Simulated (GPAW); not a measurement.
# Ta2Se (P4/nmm) in GPAW: a series of runs

The runs below take Ta2Se through band structure, equation of state, with PBEsol, LDA.

Everything below comes from runs of GPAW 26.7.0. Logs are shortened: lines on timing, memory, paths and dates and some standing lists are left out, and cuts for length are marked. The log counts tension as positive stress, the text compression.

## (1) The crystal as given

It takes space group P4/nmm (No. 129, tetragonal). The conventional cell has a = 3.375 Å, b = 3.375 Å, c = 9.832 Å, α = 90.00°, β = 90.00°, γ = 90.00°. Ta (site symmetry 4mm) is surrounded by 9 Ta at 2.83 to 3.17 Å and 1 Se at 2.84 Å. Around Ta (site symmetry 4mm) lie 4 Se at 2.67 Å and 4 Ta at 2.90 Å. Se (site symmetry 4mm) has 5 Ta at 2.67 to 2.84 Å as nearest neighbours.

## (2) Band structure, PBEsol

Contents of run.py:

```python
from ase import Atoms
from ase.dft.bandgap import bandgap
from ase.io import write
from ase.units import GPa
from gpaw import GPAW, PW, setup_paths

setup_paths.insert(0, '.')

atoms = Atoms(['Ta', 'Ta', 'Ta', 'Ta', 'Se', 'Se'],
              cell=[[3.375, 0.0, 0.0],
                    [0.0, 3.375, 0.0],
                    [0.0, 0.0, 9.832]],
              scaled_positions=[[0.0, 0.5, 0.9224],
                                [0.5, 0.0, 0.0776],
                                [0.0, 0.5, 0.2447],
                                [0.5, 0.0, 0.7553],
                                [0.0, 0.5, 0.6335],
                                [0.5, 0.0, 0.3665]],
              pbc=True)

calc = GPAW(mode=PW(600),
            xc='PBEsol',
            kpts={'size': (5, 5, 2), 'gamma': True},
            occupations={'name': 'fermi-dirac', 'width': 0.05},
            nbands=56,
            convergence={'density': 1e-05, 'energy': 1e-05},
            maxiter=150,
            txt='gpaw.txt')
atoms.calc = calc
energy = atoms.get_potential_energy()
forces = atoms.get_forces()
stress = atoms.get_stress()
calc.write('gs.gpw')
write('result.traj', atoms)
print(f'Energy: {energy:.6f} eV')
print('Forces (eV/A):')
print(forces.round(4))
print('Stress (GPa):', (stress / GPa).round(3))
print('Fermi level:', round(calc.get_fermi_level(), 4), 'eV')
print(f'Gap: {bandgap(calc)[0]:.4f} eV, direct: {bandgap(calc, direct=True)[0]:.4f} eV')

path = atoms.cell.bandpath('GXMGZRAZ,XR,MA', npoints=80, eps=1e-4)
bs_calc = calc.fixed_density(kpts=path, symmetry='off', nbands=82,
                             convergence={'bands': 'CBM+6.0', 'eigenstates': 1e-6}, txt='bands.txt')
bs = bs_calc.band_structure()
bs.write('bs.json')
print(f'Gap on the path: {bandgap(bs_calc)[0]:.4f} eV')
```

Potentials or basis: PAW data sets generated in the run's folder for this functional, pw.

Run with:

```console
$ gpaw-setup -f PBEsol Se Ta
$ OMP_NUM_THREADS=1 python run.py
```

gpaw.txt:

```text
__  _  _
 | _ |_)|_||  |
 |__||  | ||/\| - 26.7.0

Input parameters:
  mode=PW(ecut=600.0),
  convergence={'density': 1e-05, 'energy': 1e-05},
  kpts=MonkhorstPack(size=(5, 5, 2), gamma=True),
  maxiter=150,
  nbands=56,
  occupations=Occupations(name='fermi-dirac', width=0.05),
  xc=XC(name='PBEsol')

Diagonalizing LCAO Hamiltonian
Converting LCAO to pw mode
   .-------.
  /|       |
 *Ta       |
 | |       |
 | |       |
 |Se Ta    |
 | |       |
 | |       |
 | |       |
 | |       |
 |Ta Se    |
 | |       |
 | .-------.
 |/  Ta   /
 *-------*

Atoms  # Å, Bohr magnetons
|   | symbol |        x |        y |        z |    initial magnetic moments |
|---|--------|----------|----------|----------|-----------------------------|
| 0 |     Ta | 0.000000 | 1.687500 | 9.069037 | ( 0.0000,  0.0000,  0.0000) |
| 1 |     Ta | 1.687500 | 0.000000 | 0.762963 | ( 0.0000,  0.0000,  0.0000) |
| 2 |     Ta | 0.000000 | 1.687500 | 2.405890 | ( 0.0000,  0.0000,  0.0000) |
| 3 |     Ta | 1.687500 | 0.000000 | 7.426110 | ( 0.0000,  0.0000,  0.0000) |
| 4 |     Se | 0.000000 | 1.687500 | 6.228572 | ( 0.0000,  0.0000,  0.0000) |
| 5 |     Se | 1.687500 | 0.000000 | 3.603428 | ( 0.0000,  0.0000,  0.0000) |

Unit cell  # Å
| periodic |        x |        y |        z |  lengths |    angles |
|----------|----------|----------|----------|----------|-----------|
|      yes | 3.375000 | 0.000000 | 0.000000 | 3.375000 | 90.000000 |
|      yes | 0.000000 | 3.375000 | 0.000000 | 3.375000 | 90.000000 |
|      yes | 0.000000 | 0.000000 | 9.832000 | 9.832000 | 90.000000 |

Number of symmetries: 8
Symmetry operations  # r_c * U_cc + t_c -> r_c
|   | kind |            matrix            |
|---|------|------------------------------|
| 0 |  E   |  1, 0, 0,  0, 1, 0,  0, 0, 1 |
| 1 |  σ   |  1, 0, 0,  0,-1, 0,  0, 0, 1 |
| 2 |  C2  |  0, 1, 0,  1, 0, 0,  0, 0,-1 |
| 3 |  S4  |  0, 1, 0, -1, 0, 0,  0, 0,-1 |
| 4 |  S4  |  0,-1, 0,  1, 0, 0,  0, 0,-1 |
| 5 |  C2  |  0,-1, 0, -1, 0, 0,  0, 0,-1 |
| 6 |  σ   | -1, 0, 0,  0, 1, 0,  0, 0, 1 |
| 7 |  C2  | -1, 0, 0,  0,-1, 0,  0, 0, 1 |

BZ-sampling:
  Number of BZ points: 50
  Number of IBZ points: 12

  Monkhorst-Pack size: [5, 5, 2]
  Monkhorst-Pack shift: [0.0, 0.0, 0.25]

K-points  # in reciprocal-cell coordinates
|     |                                coordinates |     weight |
|-----|--------------------------------------------|------------|
|   0 | (  0.00000000,   0.00000000,   0.00000000) | 0.02000000 |
|   1 | (  0.00000000,   0.00000000,   0.50000000) | 0.02000000 |
|   2 | (  0.20000000,   0.00000000,   0.00000000) | 0.08000000 |
|   3 | (  0.20000000,   0.00000000,   0.50000000) | 0.08000000 |
|   4 | (  0.20000000,   0.20000000,   0.00000000) | 0.08000000 |
|   5 | (  0.20000000,   0.20000000,   0.50000000) | 0.08000000 |
|   6 | (  0.40000000,   0.00000000,   0.00000000) | 0.08000000 |
|   7 | (  0.40000000,   0.00000000,   0.50000000) | 0.08000000 |
|   8 | (  0.40000000,   0.20000000,   0.00000000) | 0.16000000 |
|   9 | (  0.40000000,   0.20000000,   0.50000000) | 0.16000000 |
| ... |                                            |            |
|  11 | (  0.40000000,   0.40000000,   0.50000000) | 0.08000000 |

Plane wave coefficients: 3776
Cutoff: 600.0 eV

Spin-components: 1 (collinear spins)
Bands:           56
Projectors:      34
Spin-degeneracy: 2
Datatype:        complex128

Parallelization:
  kpt:    1
  domain: 1
  band:   1

Density:
  Valence electrons: 64.0
  Components: 1
  Grid points: [20 20 56]
  Charge: 0.0  # |e|

Potential:
  Grid points: [20 20 56]

species:
  Ta:
    name:    Tantalum
    Z:       73.0
    valence: 13
    core:    60
    charge:  0.0  # [|e|]
    compensation charges:
      type: gauss
      rc: 0.42  # [Å]
      lmax: 2
    cutoffs:
      filter: 2.36  # [Å]
      core: 3.45  # [Å]
    projectors
    | kind |    occ | energy [eV] | rcut [Å] |
    |------|--------|-------------|----------|
    |   5s |  2.000 |     -72.818 |    1.365 |
    |   6s |  2.000 |      -5.457 |    1.365 |
    |   5p |  6.000 |     -39.444 |    1.349 |
    |   6p |  0.000 |      -1.369 |    1.349 |
    |   5d |  3.000 |      -3.632 |    1.307 |
    |    d |        |      23.579 |    1.307 |

    Using partial waves for Ta as LCAO basis

  Se:
    name:    Selenium
    Z:       34.0
    valence: 6
    core:    28
    charge:  0.0  # [|e|]
    compensation charges:
      type: gauss
      rc: 0.27  # [Å]
      lmax: 2
    cutoffs:
      filter: 1.77  # [Å]
      core: 2.67  # [Å]
    projectors
    | kind |    occ | energy [eV] | rcut [Å] |
    |------|--------|-------------|----------|
    |   4s |  2.000 |     -17.281 |    0.847 |
    |   4p |  4.000 |      -6.511 |    1.005 |
    |    s |        |       9.930 |    0.847 |
    |    p |        |      20.700 |    1.005 |
    |    d |        |       0.000 |    0.847 |

    Using partial waves for Se as LCAO basis

Reference energy: -1828301.224446  # eV

eigensolver:
  PPCG
  Converge bands: occupied
  niter=2

density mixing:
  MSR1-Mixer
  Pratt-step length: 0.05
  Maximum mixing coefficient: 0.75
  Old densities: 10
  SVD Regularization: 0.005
  Good broyden scale: 1.0
  Trust region scale: 1.0
  Backstep threshold: 4.0
  History deletion threshold: 6.0
  Fourier metric: weight=20.0, sigma=0.015

occupation numbers:
  Fermi-Dirac:
    width: 0.0500  # eV

poisson solver:
  ecut: 4800.0  # eV

xc functional:
  name: PBEsol with 2 nearest neighbor stencil

convergence criteria:
- Maximum integral of absolute [dens]ity change: 1e-05 electrons / valence electron
- Maximum [total energy] change in last 3 cyles: 1e-05 eV / valence electron
- Maximum integral of absolute [eigenst]ate change: 4e-08 eV^2 / valence electron
maximum number of iterations: 150

SCF iterations
|iter     | |      energy | eigst |  dens |
|---------|-|-------------|-------|-------|
|iter:   1| |  -55.997102 | +0.18 |       |
|iter:   2| |  -54.065801 | -1.80 | -1.12 |
|iter:   3| |  -53.294521 | -1.68 | -1.26 |
|iter:   4| |  -53.178499 | -1.93 | -1.43 |
|iter:   5| |  -53.004017 | -2.01 | -1.60 |
|iter:   6| |  -53.009632 | -3.50 | -2.17 |
|iter:   7| |  -53.007339 | -4.02 | -2.41 |
|iter:   8| |  -53.007040 | -4.84 | -3.02 |
|iter:   9| |  -53.007030c| -6.09 | -3.52 |
|iter:  10| |  -53.007030c| -6.91 | -4.09 |
|iter:  11| |  -53.007031c| -7.82c| -4.62 |
|iter:  12| |  -53.007030c| -8.35c| -5.34c|

Converged in 12 steps
Energy contributions relative to reference atoms: (reference = -1828301.224446)

Energy contributions:
  Kinetic:          37.170027
  Coulomb:         -38.451087
  Zero:             -1.092125
  External:          0.000000
  Xc:              -50.620186
  Entropy:          -0.027318
  Spinorbit:         0.000000
  ----------------------------
  Free energy:     -53.020689
  Extrapolated:    -53.007030

dipole moment: (-36.671410, -36.671410, 0.000046)  # |e|*Ang

Fermi level: 11.296
Eigenvalues  # (at kpt = [0.000, 0.000, 0.000])
| band index |      eig [eV] | occ [0-2] |
|------------|---------------|-----------|
|          0 |       -56.980 |     2.000 |
|        ... |               |           |
|         22 |         7.239 |     2.000 |
|         23 |         8.000 |     2.000 |
|         24 |         8.093 |     2.000 |
|         25 |         8.093 |     2.000 |
|         26 |         8.647 |     2.000 |
|         27 |         8.647 |     2.000 |
[... 8 lines left out ...]
|         36 |        12.854 |     0.000 |
|         37 |        13.272 |     0.000 |
|        ... |               |           |
|         55 |        23.743 |     0.000 |

No gap
No difference between direct/indirect transitions

Forces  # eV/Ang
|        x |       y |        z |
|----------|---------|----------|
|  0.00000 | 0.00000 |  0.15402 |  # Ta   0
|  0.00000 | 0.00000 | -0.15402 |  # Ta   1
| -0.00000 | 0.00000 | -0.09188 |  # Ta   2
|  0.00000 | 0.00000 |  0.09188 |  # Ta   3
|  0.00000 | 0.00000 |  0.20055 |  # Se   4
|  0.00000 | 0.00000 | -0.20055 |  # Se   5

Stress tensor  # eV/Ang^3
|        x |        y |        z |
|----------|----------|----------|
| 0.017012 | 0.000000 | 0.000000 |
| 0.000000 | 0.017012 | 0.000000 |
| 0.000000 | 0.000000 | 0.016684 |

# Writing to gs.gpw (mode='')
```

Wall time 4.1 min (1 thread of Arm Neoverse V2, shared host); peak memory 0.75 GiB.

What came out:

```yaml
Free_energy: -53.0207 eV
Pressure: -2.7 GPa
Largest_force: 0.201 eV/Å
Band_gap_along_the_path: none (metal or under the smearing width)
```

Forces on the atoms (eV/Å):
```
Ta   0.000  0.000  0.154
Ta   0.000  0.000 -0.154
Ta   0.000  0.000 -0.092
Ta   0.000  0.000  0.092
Se   0.000  0.000  0.201
Se   0.000  0.000 -0.201
```

Levels at the corners of the path, in eV from the Fermi level:
```csv
point,band 29,band 30,band 31,band 32,band 33,band 34,band 35,band 36
Γ,-1.32,-0.20,0.09,0.09,0.31,0.31,0.61,1.17
X,-1.46,-1.46,-1.27,-1.27,0.49,0.49,1.17,1.17
M,-1.97,-1.97,-0.47,-0.47,1.21,1.21,2.67,2.67
Γ,-1.32,-0.20,0.09,0.09,0.31,0.31,0.61,1.17
Z,-1.28,-0.20,0.09,0.09,0.30,0.30,0.61,0.81
R,-1.50,-1.50,-1.09,-1.09,0.68,0.68,1.41,1.41
A,-1.97,-1.97,-0.44,-0.44,0.67,0.67,2.74,2.74
Z,-1.28,-0.20,0.09,0.09,0.30,0.30,0.61,0.81
X,-1.46,-1.46,-1.27,-1.27,0.49,0.49,1.17,1.17
R,-1.50,-1.50,-1.09,-1.09,0.68,0.68,1.41,1.41
M,-1.97,-1.97,-0.47,-0.47,1.21,1.21,2.67,2.67
A,-1.97,-1.97,-0.44,-0.44,0.67,0.67,2.74,2.74
```

Caveat: the k mesh is coarse (spacing up to 0.37 Å⁻¹), so the values aren't converged; spin-orbit coupling is left out, which moves the levels of the heavy elements.

## (3) Band structure, LDA

run.py, as its differences from that of step 2:

```diff
@@ -4,5 +4,3 @@
 from ase.units import GPa
-from gpaw import GPAW, PW, setup_paths
-
-setup_paths.insert(0, '.')
+from gpaw import GPAW, PW
 
@@ -21,3 +19,3 @@
 calc = GPAW(mode=PW(600),
-            xc='PBEsol',
+            xc='LDA',
             kpts={'size': (5, 5, 2), 'gamma': True},
```

Potentials or basis: the program's PAW data sets (release 1.2.1) made for this functional, pw.

Run with:

```console
$ OMP_NUM_THREADS=1 python run.py
```

Run time: 4.5 min. Hardware: 1 thread of Arm Neoverse V2, shared host; peak memory 0.75 GiB.

Results (log left out):

```
Free energy             : -54.9925 eV
Pressure                : -6.8 GPa
Largest force           : 0.409 eV/Å
Band gap along the path : none (metal or under the smearing width)
```

Forces on the atoms (eV/Å):
```
Ta   0.000  0.000  0.201
Ta   0.000  0.000 -0.201
Ta   0.000  0.000 -0.174
Ta   0.000  0.000  0.174
Se   0.000  0.000  0.409
Se   0.000  0.000 -0.409
```

Stress tensor (GPa, compression positive):
```
-6.95  0.00  0.00
 0.00 -6.95  0.00
 0.00  0.00 -6.53
```

Levels at the corners of the path, in eV from the Fermi level:
```
point  band 30  band 31  band 32  band 33  band 34  band 35
    Γ    -0.23     0.08     0.08     0.32     0.32     0.59
    X    -1.46    -1.22    -1.22     0.50     0.50     1.16
    M    -1.96    -0.40    -0.40     1.22     1.22     2.64
    Γ    -0.23     0.08     0.08     0.32     0.32     0.59
    Z    -0.23     0.08     0.08     0.30     0.30     0.58
    R    -1.50    -1.06    -1.06     0.69     0.69     1.40
    A    -1.96    -0.37    -0.37     0.67     0.67     2.70
    Z    -0.23     0.08     0.08     0.30     0.30     0.58
    X    -1.46    -1.22    -1.22     0.50     0.50     1.16
    R    -1.50    -1.06    -1.06     0.69     0.69     1.40
    M    -1.96    -0.40    -0.40     1.22     1.22     2.64
    A    -1.96    -0.37    -0.37     0.67     0.67     2.70
```

Caveat: the k mesh is coarse (spacing up to 0.37 Å⁻¹), so the values aren't converged; spin-orbit coupling is left out, which moves the levels of the heavy elements.

[end of part 1 of 2]
